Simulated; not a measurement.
# LuH2 (fluorite): zero-pressure volume and bulk modulus with BLYP, part 2 of 2

What volume and stiffness does BLYP give for LuH2 (fluorite)?

DFT BLYP, scalar-relativistic, plane waves, PAW.

## Step 5: Volume × 0.98 of the new zero

input.yaml reads:

```yaml
crystal:
  lattice:
    - [0.0, 2.5181797665, 2.5181797665]
    - [2.5181797665, 0.0, 2.5181797665]
    - [2.5181797665, 2.5181797665, 0.0]
  atoms:
    - { symbol: Lu, position: [0.0, 0.0, 0.0] }
    - { symbol: H, position: [0.25, 0.25, 0.25] }
    - { symbol: H, position: [0.75, 0.75, 0.75] }
basis:
  ecutwfc: 420
  ecutrho_ratio: 4
kpoints:
  mp_grid: { grid: [8, 8, 8] }
hamiltonian:
  xc: blyp
scf:
  occupations: { method: gaussian, width: 0.05 }
output:
  forces: true
  stress: true
  eigenvalues: true
```

Launch:

```bash
dft run input.yaml --threads 4 --pin off --max-ram 6144MiB --backend cpu --events-out ev --progress --plain --runs-dir out
```

What it wrote:

```text
Warning: RAYON_NUM_THREADS=4 ignored (pool sized by the plan → 4); use --threads N
[... 12 set-up lines as earlier in the session ...]
Crystal: 3 atoms, lattice volume = 31.937 Å³
Basis set: ecut = 420 eV, 609 PW (Γ), exchange–correlation on 48×48×48 points (8 copies of the dense FFT grid, shifted against one another)
Bands: 18, of which v1, the nominal top of the filled ones, is band 14 counted from 1 (13 counted from 0)
[... 2 set-up lines as earlier in the session ...]
k-points: 29 of 512
[... 9 set-up lines as earlier in the session ...]
SCF iter   1: F=—  HF=-14789.623308 eV  |F-HF|=—  |Δ(HF+E_count)|=         —  Δρ=1.12e-2  dr2=3.03e-2  ethr=1.77e-3  ⟨swp⟩=5.4  Hψ=3000  notcnv=0
preconditioner: auto → none  [insulator: Δε(μ)=0.076 eV  Ē_g=14.366 eV  σ=0.050 eV  W_gap=0.71  n_scr=14 (ndim 8)  ℏωp=32.9 eV  f_vac=0.000  D(μ)=1.69/eV (n_scr^D=14)  ε∞_Penn≈6.2]
SCF iter   2: F=—  HF=-14789.612570 eV  |F-HF|=—  |Δ(HF+E_count)|=   1.07e-2  Δρ=3.90e-3  dr2=4.06e-3  ethr=1.12e-4  ⟨swp⟩=3.0  Hψ=1343  notcnv=0  defer=14
SCF iter   3: F=—  HF=-14789.611694 eV  |F-HF|=—  |Δ(HF+E_count)|=   8.76e-4  Δρ=2.02e-3  dr2=8.29e-4  ethr=1.50e-5  ⟨swp⟩=3.4  Hψ=1330  notcnv=0  defer=14
SCF iter   4: F=—  HF=-14789.610866 eV  |F-HF|=—  |Δ(HF+E_count)|=   8.28e-4  Δρ=3.46e-4  dr2=3.19e-5  ethr=3.07e-6  ⟨swp⟩=3.3  Hψ=1440  notcnv=0  defer=14
SCF iter   5: F=—  HF=-14789.610819 eV  |F-HF|=—  |Δ(HF+E_count)|=   4.62e-5  Δρ=1.14e-4  dr2=2.96e-6  ethr=1.18e-7  ⟨swp⟩=2.3  Hψ=963  notcnv=0  defer=14
SCF iter   6: F=—  HF=-14789.610819 eV  |F-HF|=—  |Δ(HF+E_count)|=   6.59e-7  Δρ=3.70e-5  dr2=2.23e-7  ethr=1.10e-8  ⟨swp⟩=2.8  Hψ=1049  notcnv=0  defer=14
SCF iter   7: F=-14789.610819 eV  HF=-14789.610819 eV  |F-HF|=1.30e-9  |Δ(HF+E_count)|=   1.77e-7  Δρ=2.65e-6  dr2=1.41e-9  ethr=3.70e-10  ⟨swp⟩=10.4  Hψ=3315  notcnv=0
SCF 1 converged in 7 iterations: F = -14789.610819 eV  dr2 = 1.41e-9
SCF converged after 7 iterations
Free energy (F): -14789.610819 eV
Harris-Foulkes:  -14789.610819 eV  (|F-HF|=1.30e-9)
Internal energy: -14789.608553 eV  (E = F + TS)
E sigma→0 (E₀):  -14789.609686 eV
Entropy (-TS):   -0.002266 eV (-0.755 meV/atom)
Fermi energy:    13.894107 eV
--- Per-component energies (eV) ---
  E_band       = 3.027506
  E_kinetic    = 449.803016
  E_local      = -6801.123505  (includes V_loc(G=0)·N_el)
  E_nonlocal   = 574.002806
  E_hartree    = 2852.271022
  E_xc         = -235.408641
  E_vxc        = -280.136553  (∫ρ·V_xc dr)
  E_paw        = -7401.834008  (= ΣΔE_a)
  E_vpaw       = 355.940418  (= ΣTr[D̂ρ^β])
  E_aug_tail   = -0.002513  (compensation charges beyond the density's cutoff)
  E_ewald      = -4227.351738
  E_core_change = 0.035008  (= ΣΔE_core)
  E_smearing   = -0.002266  (= −TS)
  E_closure    = 0.000000  (closes the sum)
  Σ components = -14789.610819   (vs F -14789.610819, Δ=0.00e0)
--- Forces (eV/Å), atoms counted from 1 ---
  atom   1  Lu    -0.00000000    -0.00000000     0.00000000
  atom   2  H     -0.00000000     0.00000000     0.00000000
  atom   3  H     -0.00000000     0.00000000     0.00000000
  max |Σ_I F_I| component: 2.53e-19 eV/Å
--- Stress (GPa, compression-positive) ---
        1.806417      -0.000000      -0.000000
       -0.000000       1.806417       0.000000
       -0.000000      -0.000000       1.806417
  P = ⅓ Tr σ = 1.8064 GPa (18.064 kbar)
--- Band table (eV; the first three rows and the last of 29) ---
  k-point 0: bands = ["-42.5936", "-13.1316", "-13.1316", "-13.1316", "4.4390", "8.3523", "8.6769", "8.6769", "8.6769", "8.7455", "8.7455", "8.7455", "12.8273", "15.1522", "15.1522", "15.1522", "17.8289", "17.8289"]
  k-point 1: bands = ["-42.5906", "-13.1965", "-13.1396", "-13.1396", "4.7880", "8.3496", "8.6754", "8.6827", "8.6827", "8.7347", "8.7347", "8.7459", "11.7183", "15.3373", "15.3373", "16.6639", "17.6363", "17.6363"]
  k-point 2: bands = ["-42.5832", "-13.3489", "-13.1587", "-13.1587", "5.6865", "8.3451", "8.6769", "8.6930", "8.6930", "8.7151", "8.7151", "8.7468", "10.4510", "15.5359", "15.5359", "17.6903", "17.6903", "18.6203"]
  k-point 28: bands = ["-42.5657", "-13.4121", "-13.4121", "-13.2767", "8.3759", "8.3759", "8.6764", "8.6840", "8.6840", "8.7100", "8.7130", "9.0798", "9.0798", "12.8431", "15.5295", "19.6017", "20.1671", "20.1802"]
```

Wall time 0.6 s (4 threads of Arm Neoverse V1, shared host); peak memory 0.29 GiB.

Read off: volume 10.646 Å³/atom, pressure 1.81 GPa, metallic.

## Step 6: Volume × 1.02 of the new zero

Changes to input.yaml since step 5:

```diff
@@ -2,5 +2,5 @@
   lattice:
-    - [0.0, 2.5181797665, 2.5181797665]
-    - [2.5181797665, 0.0, 2.5181797665]
-    - [2.5181797665, 2.5181797665, 0.0]
+    - [0.0, 2.551984871, 2.551984871]
+    - [2.551984871, 0.0, 2.551984871]
+    - [2.551984871, 2.551984871, 0.0]
   atoms:
```

Launch:

```bash
dft run input.yaml --threads 4 --pin off --max-ram 6144MiB --backend cpu --events-out ev --progress --plain --runs-dir out
```

What it wrote:

```text
Warning: RAYON_NUM_THREADS=4 ignored (pool sized by the plan → 4); use --threads N
[... 12 set-up lines as earlier in the session ...]
Crystal: 3 atoms, lattice volume = 33.240 Å³
Basis set: ecut = 420 eV, 645 PW (Γ), exchange–correlation on 50×50×50 points (8 copies of the dense FFT grid, shifted against one another)
Bands: 18, of which v1, the nominal top of the filled ones, is band 14 counted from 1 (13 counted from 0)
[... 2 set-up lines as earlier in the session ...]
k-points: 29 of 512
[... 9 set-up lines as earlier in the session ...]
SCF iter   1: F=—  HF=-14789.623347 eV  |F-HF|=—  |Δ(HF+E_count)|=         —  Δρ=1.10e-2  dr2=3.03e-2  ethr=1.77e-3  ⟨swp⟩=5.2  Hψ=2995  notcnv=0
preconditioner: auto → none  [insulator: Δε(μ)=0.077 eV  Ē_g=14.264 eV  σ=0.050 eV  W_gap=0.72  n_scr=14 (ndim 8)  ℏωp=32.2 eV  f_vac=0.000  D(μ)=1.67/eV (n_scr^D=14)  ε∞_Penn≈6.1]
SCF iter   2: F=—  HF=-14789.612555 eV  |F-HF|=—  |Δ(HF+E_count)|=   1.08e-2  Δρ=3.72e-3  dr2=3.88e-3  ethr=1.12e-4  ⟨swp⟩=3.0  Hψ=1375  notcnv=0  defer=14
SCF iter   3: F=—  HF=-14789.611635 eV  |F-HF|=—  |Δ(HF+E_count)|=   9.20e-4  Δρ=1.91e-3  dr2=7.73e-4  ethr=1.44e-5  ⟨swp⟩=3.3  Hψ=1308  notcnv=0  defer=14
SCF iter   4: F=—  HF=-14789.610896 eV  |F-HF|=—  |Δ(HF+E_count)|=   7.39e-4  Δρ=3.43e-4  dr2=3.28e-5  ethr=2.86e-6  ⟨swp⟩=3.2  Hψ=1420  notcnv=0  defer=14
SCF iter   5: F=—  HF=-14789.610953 eV  |F-HF|=—  |Δ(HF+E_count)|=   5.68e-5  Δρ=1.05e-4  dr2=2.56e-6  ethr=1.22e-7  ⟨swp⟩=2.5  Hψ=979  notcnv=0  defer=14
SCF iter   6: F=—  HF=-14789.610952 eV  |F-HF|=—  |Δ(HF+E_count)|=   5.69e-7  Δρ=3.48e-5  dr2=1.92e-7  ethr=9.48e-9  ⟨swp⟩=2.8  Hψ=1077  notcnv=0  defer=14
SCF iter   7: F=-14789.610952 eV  HF=-14789.610952 eV  |F-HF|=4.40e-10  |Δ(HF+E_count)|=   1.97e-7  Δρ=2.67e-6  dr2=1.29e-9  ethr=3.70e-10  ⟨swp⟩=10.4  Hψ=3347  notcnv=0
SCF 1 converged in 7 iterations: F = -14789.610952 eV  dr2 = 1.29e-9
SCF converged after 7 iterations
Free energy (F): -14789.610952 eV
Harris-Foulkes:  -14789.610952 eV  (|F-HF|=4.40e-10)
Internal energy: -14789.608711 eV  (E = F + TS)
E sigma→0 (E₀):  -14789.609832 eV
Entropy (-TS):   -0.002241 eV (-0.747 meV/atom)
Fermi energy:    13.335462 eV
--- Per-component energies (eV) ---
  E_band       = -14.762610
  E_kinetic    = 448.093447
  E_local      = -6893.919480  (includes V_loc(G=0)·N_el)
  E_nonlocal   = 573.992293
  E_hartree    = 2889.982544
  E_xc         = -234.810322
  E_vxc        = -279.336023  (∫ρ·V_xc dr)
  E_paw        = -7401.625744  (= ΣΔE_a)
  E_vpaw       = 356.444001  (= ΣTr[D̂ρ^β])
  E_aug_tail   = -0.002726  (compensation charges beyond the density's cutoff)
  E_ewald      = -4171.353731
  E_core_change = 0.035008  (= ΣΔE_core)
  E_smearing   = -0.002241  (= −TS)
  E_closure    = -0.000000  (closes the sum)
  Σ components = -14789.610952   (vs F -14789.610952, Δ=0.00e0)
--- Forces (eV/Å), atoms counted from 1 ---
  atom   1  Lu    -0.00000000     0.00000000     0.00000000
  atom   2  H      0.00000000     0.00000000     0.00000000
  atom   3  H      0.00000000     0.00000000     0.00000000
  max |Σ_I F_I| component: 2.53e-19 eV/Å
--- Stress (GPa, compression-positive) ---
       -1.650461       0.000000      -0.000000
        0.000000      -1.650461      -0.000000
       -0.000000       0.000000      -1.650461
  P = ⅓ Tr σ = -1.6505 GPa (-16.505 kbar)
--- Band table (eV; the first three rows and the last of 29) ---
  k-point 0: bands = ["-43.2910", "-13.8390", "-13.8390", "-13.8390", "4.0290", "7.7016", "7.9856", "7.9856", "7.9856", "8.0467", "8.0467", "8.0467", "12.1700", "14.5443", "14.5443", "14.5443", "17.0981", "17.0981"]
  k-point 1: bands = ["-43.2885", "-13.8946", "-13.8460", "-13.8460", "4.3623", "7.7024", "7.9844", "7.9908", "7.9908", "8.0371", "8.0371", "8.0471", "11.1168", "14.7209", "14.7209", "15.9759", "16.9180", "16.9180"]
  k-point 2: bands = ["-43.2825", "-14.0257", "-13.8626", "-13.8626", "5.2275", "7.7072", "7.9865", "7.9999", "7.9999", "8.0197", "8.0197", "8.0478", "9.8726", "14.9126", "14.9126", "16.9708", "16.9708", "17.8765"]
  k-point 28: bands = ["-43.2682", "-14.0810", "-14.0810", "-13.9647", "7.7736", "7.7736", "7.9856", "7.9917", "7.9917", "8.0143", "8.0181", "8.4632", "8.4632", "12.3187", "14.8312", "18.7760", "19.2493", "19.3282"]
```

It took 0.62 s on 4 threads of Arm Neoverse V1, shared host; peak memory 0.3 GiB.

Read off: volume 11.080 Å³/atom, pressure -1.65 GPa, no gap.

## Step 7: Volume × 0.96 of the new zero

Changes to input.yaml since step 6:

```diff
@@ -2,5 +2,5 @@
   lattice:
-    - [0.0, 2.551984871, 2.551984871]
-    - [2.551984871, 0.0, 2.551984871]
-    - [2.551984871, 2.551984871, 0.0]
+    - [0.0, 2.5009314186, 2.5009314186]
+    - [2.5009314186, 0.0, 2.5009314186]
+    - [2.5009314186, 2.5009314186, 0.0]
   atoms:
```

Launch:

```bash
dft run input.yaml --threads 4 --pin off --max-ram 6144MiB --backend cpu --events-out ev --progress --plain --runs-dir out
```

What it wrote:

```text
Warning: RAYON_NUM_THREADS=4 ignored (pool sized by the plan → 4); use --threads N
[... 12 set-up lines as earlier in the session ...]
Crystal: 3 atoms, lattice volume = 31.285 Å³
Basis set: ecut = 420 eV, 609 PW (Γ), exchange–correlation on 48×48×48 points (8 copies of the dense FFT grid, shifted against one another)
Bands: 18, of which v1, the nominal top of the filled ones, is band 14 counted from 1 (13 counted from 0)
[... 2 set-up lines as earlier in the session ...]
k-points: 29 of 512
[... 9 set-up lines as earlier in the session ...]
SCF iter   1: F=—  HF=-14789.611922 eV  |F-HF|=—  |Δ(HF+E_count)|=         —  Δρ=1.14e-2  dr2=3.03e-2  ethr=1.77e-3  ⟨swp⟩=5.2  Hψ=2982  notcnv=0
preconditioner: auto → none  [insulator: Δε(μ)=0.076 eV  Ē_g=14.420 eV  σ=0.050 eV  W_gap=0.71  n_scr=14 (ndim 8)  ℏωp=33.2 eV  f_vac=0.000  D(μ)=1.69/eV (n_scr^D=14)  ε∞_Penn≈6.3]
SCF iter   2: F=—  HF=-14789.601024 eV  |F-HF|=—  |Δ(HF+E_count)|=   1.09e-2  Δρ=3.96e-3  dr2=4.08e-3  ethr=1.12e-4  ⟨swp⟩=3.0  Hψ=1341  notcnv=0  defer=14
SCF iter   3: F=—  HF=-14789.600178 eV  |F-HF|=—  |Δ(HF+E_count)|=   8.46e-4  Δρ=1.97e-3  dr2=7.70e-4  ethr=1.51e-5  ⟨swp⟩=3.5  Hψ=1289  notcnv=0  defer=14
SCF iter   4: F=—  HF=-14789.599414 eV  |F-HF|=—  |Δ(HF+E_count)|=   7.64e-4  Δρ=3.44e-4  dr2=3.05e-5  ethr=2.85e-6  ⟨swp⟩=3.4  Hψ=1484  notcnv=0  defer=14
SCF iter   5: F=—  HF=-14789.599376 eV  |F-HF|=—  |Δ(HF+E_count)|=   3.77e-5  Δρ=1.16e-4  dr2=2.92e-6  ethr=1.13e-7  ⟨swp⟩=2.2  Hψ=920  notcnv=0  defer=14
SCF iter   6: F=—  HF=-14789.599375 eV  |F-HF|=—  |Δ(HF+E_count)|=   6.81e-7  Δρ=3.69e-5  dr2=2.10e-7  ethr=1.08e-8  ⟨swp⟩=2.7  Hψ=1075  notcnv=0  defer=14
SCF iter   7: F=-14789.599376 eV  HF=-14789.599376 eV  |F-HF|=7.09e-11  |Δ(HF+E_count)|=   1.76e-7  Δρ=2.54e-6  dr2=1.40e-9  ethr=3.70e-10  ⟨swp⟩=10.3  Hψ=3287  notcnv=0
SCF 1 converged in 7 iterations: F = -14789.599376 eV  dr2 = 1.40e-9
SCF converged after 7 iterations
Free energy (F): -14789.599376 eV
Harris-Foulkes:  -14789.599376 eV  (|F-HF|=7.09e-11)
Internal energy: -14789.597099 eV  (E = F + TS)
E sigma→0 (E₀):  -14789.598238 eV
Entropy (-TS):   -0.002276 eV (-0.759 meV/atom)
Fermi energy:    14.189350 eV
--- Per-component energies (eV) ---
  E_band       = 12.391163
  E_kinetic    = 450.722915
  E_local      = -6752.917674  (includes V_loc(G=0)·N_el)
  E_nonlocal   = 574.004662
  E_hartree    = 2832.737538
  E_xc         = -235.726039
  E_vxc        = -280.561153  (∫ρ·V_xc dr)
  E_paw        = -7401.944249  (= ΣΔE_a)
  E_vpaw       = 355.667506  (= ΣTr[D̂ρ^β])
  E_aug_tail   = -0.002452  (compensation charges beyond the density's cutoff)
  E_ewald      = -4256.506809
  E_core_change = 0.035008  (= ΣΔE_core)
  E_smearing   = -0.002276  (= −TS)
  E_closure    = -0.000000  (closes the sum)
  Σ components = -14789.599376   (vs F -14789.599376, Δ=0.00e0)
--- Forces (eV/Å), atoms counted from 1 ---
  atom   1  Lu    -0.00000000     0.00000000    -0.00000000
  atom   2  H     -0.00000000     0.00000000    -0.00000000
  atom   3  H     -0.00000000    -0.00000000    -0.00000000
  max |Σ_I F_I| component: 2.53e-19 eV/Å
--- Stress (GPa, compression-positive) ---
        3.805288       0.000000       0.000000
       -0.000000       3.805288      -0.000000
       -0.000000       0.000000       3.805288
  P = ⅓ Tr σ = 3.8053 GPa (38.053 kbar)
--- Band table (eV; the first three rows and the last of 29) ---
  k-point 0: bands = ["-42.2273", "-12.7591", "-12.7591", "-12.7591", "4.6582", "8.6928", "9.0401", "9.0401", "9.0401", "9.1128", "9.1128", "9.1128", "13.1766", "15.4730", "15.4730", "15.4730", "18.2145", "18.2145"]
  k-point 1: bands = ["-42.2239", "-12.8293", "-12.7677", "-12.7677", "5.0161", "8.6878", "9.0383", "9.0463", "9.0463", "9.1013", "9.1013", "9.1132", "12.0377", "15.6625", "15.6625", "17.0278", "18.0152", "18.0152"]
  k-point 2: bands = ["-42.2157", "-12.9939", "-12.7882", "-12.7882", "5.9323", "8.6775", "9.0395", "9.0571", "9.0571", "9.0806", "9.0806", "9.1141", "10.7606", "15.8648", "15.8648", "18.0699", "18.0699", "19.0131"]
  k-point 28: bands = ["-42.1964", "-13.0616", "-13.0616", "-12.9152", "8.6855", "8.6855", "9.0392", "9.0478", "9.0478", "9.0756", "9.0782", "9.4145", "9.4145", "13.1208", "15.8980", "20.0380", "20.6313", "20.6313"]
```

It took 0.6 s on 4 threads of Arm Neoverse V1, shared host; peak memory 0.29 GiB.

Read off: volume 10.428 Å³/atom, pressure 3.81 GPa, metallic.

## Step 8: Volume × 1.04 of the new zero

Changes to input.yaml since step 7:

```diff
@@ -2,5 +2,5 @@
   lattice:
-    - [0.0, 2.5009314186, 2.5009314186]
-    - [2.5009314186, 0.0, 2.5009314186]
-    - [2.5009314186, 2.5009314186, 0.0]
+    - [0.0, 2.5685566657, 2.5685566657]
+    - [2.5685566657, 0.0, 2.5685566657]
+    - [2.5685566657, 2.5685566657, 0.0]
   atoms:
```

Launch:

```bash
dft run input.yaml --threads 4 --pin off --max-ram 6144MiB --backend cpu --events-out ev --progress --plain --runs-dir out
```

What it wrote:

```text
Warning: RAYON_NUM_THREADS=4 ignored (pool sized by the plan → 4); use --threads N
[... 12 set-up lines as earlier in the session ...]
Crystal: 3 atoms, lattice volume = 33.892 Å³
Basis set: ecut = 420 eV, 645 PW (Γ), exchange–correlation on 50×50×50 points (8 copies of the dense FFT grid, shifted against one another)
Bands: 18, of which v1, the nominal top of the filled ones, is band 14 counted from 1 (13 counted from 0)
[... 2 set-up lines as earlier in the session ...]
k-points: 29 of 512
[... 9 set-up lines as earlier in the session ...]
SCF iter   1: F=—  HF=-14789.613267 eV  |F-HF|=—  |Δ(HF+E_count)|=         —  Δρ=1.08e-2  dr2=3.02e-2  ethr=1.77e-3  ⟨swp⟩=5.1  Hψ=2969  notcnv=0
preconditioner: auto → none  [insulator: Δε(μ)=0.077 eV  Ē_g=14.217 eV  σ=0.050 eV  W_gap=0.72  n_scr=14 (ndim 8)  ℏωp=31.9 eV  f_vac=0.000  D(μ)=1.66/eV (n_scr^D=14)  ε∞_Penn≈6.0]
SCF iter   2: F=—  HF=-14789.602841 eV  |F-HF|=—  |Δ(HF+E_count)|=   1.04e-2  Δρ=3.65e-3  dr2=3.81e-3  ethr=1.12e-4  ⟨swp⟩=3.0  Hψ=1339  notcnv=0  defer=14
SCF iter   3: F=—  HF=-14789.601876 eV  |F-HF|=—  |Δ(HF+E_count)|=   9.64e-4  Δρ=1.87e-3  dr2=7.57e-4  ethr=1.41e-5  ⟨swp⟩=3.1  Hψ=1277  notcnv=0  defer=14
SCF iter   4: F=—  HF=-14789.601173 eV  |F-HF|=—  |Δ(HF+E_count)|=   7.03e-4  Δρ=3.39e-4  dr2=3.26e-5  ethr=2.80e-6  ⟨swp⟩=3.1  Hψ=1469  notcnv=0  defer=14
SCF iter   5: F=—  HF=-14789.601228 eV  |F-HF|=—  |Δ(HF+E_count)|=   5.46e-5  Δρ=1.01e-4  dr2=2.39e-6  ethr=1.21e-7  ⟨swp⟩=2.1  Hψ=908  notcnv=0  defer=14
SCF iter   6: F=—  HF=-14789.601228 eV  |F-HF|=—  |Δ(HF+E_count)|=   4.73e-7  Δρ=3.31e-5  dr2=1.68e-7  ethr=8.86e-9  ⟨swp⟩=2.9  Hψ=1068  notcnv=0  defer=14
SCF iter   7: F=-14789.601228 eV  HF=-14789.601228 eV  |F-HF|=1.01e-9  |Δ(HF+E_count)|=   2.11e-7  Δρ=2.38e-6  dr2=1.08e-9  ethr=3.70e-10  ⟨swp⟩=10.0  Hψ=3291  notcnv=0
SCF 1 converged in 7 iterations: F = -14789.601228 eV  dr2 = 1.08e-9
SCF converged after 7 iterations
Free energy (F): -14789.601228 eV
Harris-Foulkes:  -14789.601228 eV  (|F-HF|=1.01e-9)
Internal energy: -14789.599000 eV  (E = F + TS)
E sigma→0 (E₀):  -14789.600114 eV
Entropy (-TS):   -0.002228 eV (-0.743 meV/atom)
Fermi energy:    13.070893 eV
--- Per-component energies (eV) ---
  E_band       = -23.220192
  E_kinetic    = 447.296743
  E_local      = -6938.614400  (includes V_loc(G=0)·N_el)
  E_nonlocal   = 573.991076
  E_hartree    = 2908.196350
  E_xc         = -234.527580
  E_vxc        = -278.957686  (∫ρ·V_xc dr)
  E_paw        = -7401.532519  (= ΣΔE_a)
  E_vpaw       = 356.672633  (= ΣTr[D̂ρ^β])
  E_aug_tail   = -0.002656  (compensation charges beyond the density's cutoff)
  E_ewald      = -4144.441022
  E_core_change = 0.035008  (= ΣΔE_core)
  E_smearing   = -0.002228  (= −TS)
  E_closure    = -0.000000  (closes the sum)
  Σ components = -14789.601228   (vs F -14789.601228, Δ=0.00e0)
--- Forces (eV/Å), atoms counted from 1 ---
  atom   1  Lu    -0.00000000     0.00000000     0.00000000
  atom   2  H      0.00000000    -0.00000000     0.00000000
  atom   3  H     -0.00000000    -0.00000000    -0.00000000
  max |Σ_I F_I| component: 1.29e-19 eV/Å
--- Stress (GPa, compression-positive) ---
       -3.141949      -0.000000       0.000000
       -0.000000      -3.141949      -0.000000
        0.000000      -0.000000      -3.141949
  P = ⅓ Tr σ = -3.1419 GPa (-31.419 kbar)
--- Band table (eV; the first three rows and the last of 29) ---
  k-point 0: bands = ["-43.6232", "-14.1753", "-14.1753", "-14.1753", "3.8376", "7.3905", "7.6563", "7.6563", "7.6563", "7.7141", "7.7141", "7.7141", "11.8606", "14.2559", "14.2559", "14.2559", "16.7514", "16.7514"]
  k-point 1: bands = ["-43.6209", "-14.2268", "-14.1817", "-14.1817", "4.1635", "7.3927", "7.6554", "7.6613", "7.6613", "7.7050", "7.7050", "7.7144", "10.8339", "14.4285", "14.4285", "15.6503", "16.5771", "16.5771"]
  k-point 2: bands = ["-43.6154", "-14.3486", "-14.1973", "-14.1973", "5.0130", "7.4010", "7.6577", "7.6699", "7.6699", "7.6886", "7.6886", "7.7152", "9.6016", "14.6170", "14.6170", "16.6295", "16.6295", "17.5236"]
  k-point 28: bands = ["-43.6026", "-14.4003", "-14.4003", "-14.2924", "7.4797", "7.4797", "7.6566", "7.6619", "7.6619", "7.6831", "7.6871", "8.1799", "8.1799", "12.0707", "14.5000", "18.3849", "18.8161", "18.9253"]
```

It took 0.62 s on 4 threads of Arm Neoverse V1, shared host; peak memory 0.3 GiB.

This gives: volume 11.297 Å³/atom, pressure -3.14 GPa, metallic.

## Step 9: Energy and pressure against volume

Energies have the smearing extrapolated to zero and count from the lowest point.

| volume (Å³/atom) | energy (meV/atom) | pressure (GPa) |
| --- | --- | --- |
| 10.428 | 4.99 | 3.81 |
| 10.646 | 1.17 | 1.81 |
| 10.863 | 0.00 | -0.01 |
| 11.080 | 1.12 | -1.65 |
| 11.297 | 4.36 | -3.14 |

volume (Å³/atom), energy (meV/atom) and a bar:
```
    10.43        5.0 ##############################
    10.65        1.2 #######
    10.86        0.0 
    11.08        1.1 #######
    11.30        4.4 ##########################
```

## Step 10: Summary of results

This closing draws on all 2 parts.

| quantity | value |
| --- | --- |
| V0 | 10.861 Å³/atom |
| B0 | 86 GPa |
| gap on the mesh | none (metal) |
| time in all | 4.2 s |

In words: BLYP puts the minimum at 10.86 Å³/atom, +2.2 % from the cell given, which stood at -0.7 GPa under PBE, with a bulk modulus of 86 GPa. Against the measured lattice constant a of LuH2, 5.036 Å (powder; “Stabilization of High‐Pressure Phase of Face‐Centered Cubic Lutetium Trihydride at Ambient Conditions”, 2024, pmc:11304239), the calculated 5.070 Å is off by +0.7 %. 2 values of this kind are on record (5.033 to 5.036 Å); this one was drawn at random, those with a stated uncertainty first. The calculation is for 0 K without zero-point motion. The PAW datasets were made for PBE. Spin–orbit coupling is left out, though the cell holds Lu; it splits the 4f levels.
